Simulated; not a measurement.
**SrGaSnH: two-dimensional strain map**

These are results of DFT LDA, scalar-relativistic, plane waves, PAW, not measurements. Settings: plane waves to 420 eV, k-mesh 12×12×8 (Γ-centred), Gaussian smearing 0.03 eV. No spin polarisation. Energies are free energies at this smearing, counted from the undisturbed cell; pressure is positive in compression.

The starting cell (as given, not relaxed at this level; it stands at -3.9 GPa, and it needn't be the usual structure):

```xyz
4
Lattice="4.4829 0.0000 0.0000 -2.2415 3.8823 0.0000 0.0000 0.0000 5.1912" Properties=species:S:1:pos:R:3 pbc="T T T"
Sr    2.2415    3.8823    0.0000
Ga    2.2415    1.2941    3.1178
Sn    0.0000    2.5882    2.3469
H     2.2415    1.2941    4.8621
```

The cell is strained by p along both x and y and by q along z, fractional coordinates fixed. Points are written (p, q).

Energy above the undisturbed cell in meV/atom (a dash: not computed):

| p \ q | -0.030 | -0.015 | 0.000 | 0.015 | 0.030 |
| --- | --- | --- | --- | --- | --- |
| -0.030 | -25.4 | -23.4 | -19.0 | -12.4 | -4.0 |
| -0.015 | -22.4 | -19.2 | -13.7 | -6.2 | 3.2 |
| 0.000 | -10.8 | -6.5 | 0.0 | 8.4 | 18.6 |
| 0.015 | 8.4 | 13.7 | 21.0 | 30.2 | 41.1 |
| 0.030 | 34.0 | 40.1 | 48.1 | 58.0 | 69.5 |

Pressure in GPa:

```
 p \ q  -0.030  -0.015  0.000  0.015  0.030
-0.030     0.2    -0.5   -1.0   -1.5   -2.0
-0.015    -1.6    -2.1   -2.6   -3.1   -3.5
 0.000    -3.0    -3.5   -3.9   -4.3   -4.7
 0.015    -4.2    -4.7   -5.0   -5.4   -5.6
 0.030    -5.2    -5.6   -5.9   -6.2   -6.4
```

Gap on the k-mesh in eV:

```
 p \ q  -0.030  -0.015  0.000  0.015  0.030
-0.030    0.43    0.33   0.23   0.13   0.04
-0.015    0.45    0.44   0.36   0.26   0.16
 0.000    0.31    0.28   0.25   0.22   0.20
 0.015    0.12    0.07   0.04   0.03   0.01
 0.030    0.00    0.00   0.00   0.00   0.00
```

Where the gap reads zero the k-mesh, chosen for the insulator, is on the coarse side.

Timing: 25 of the runs behind this (LDA single point; inputs of 4 atoms) needed 30 to 46 s of wall time each (median 34 s), on one thread of Arm Neoverse V1. Launch command: `dft run input.yaml --threads 1 --pin off --max-ram 2560MiB --backend cpu --events-out ev --progress --plain --runs-dir out`. The hosts were shared with other jobs. The program was a development build.
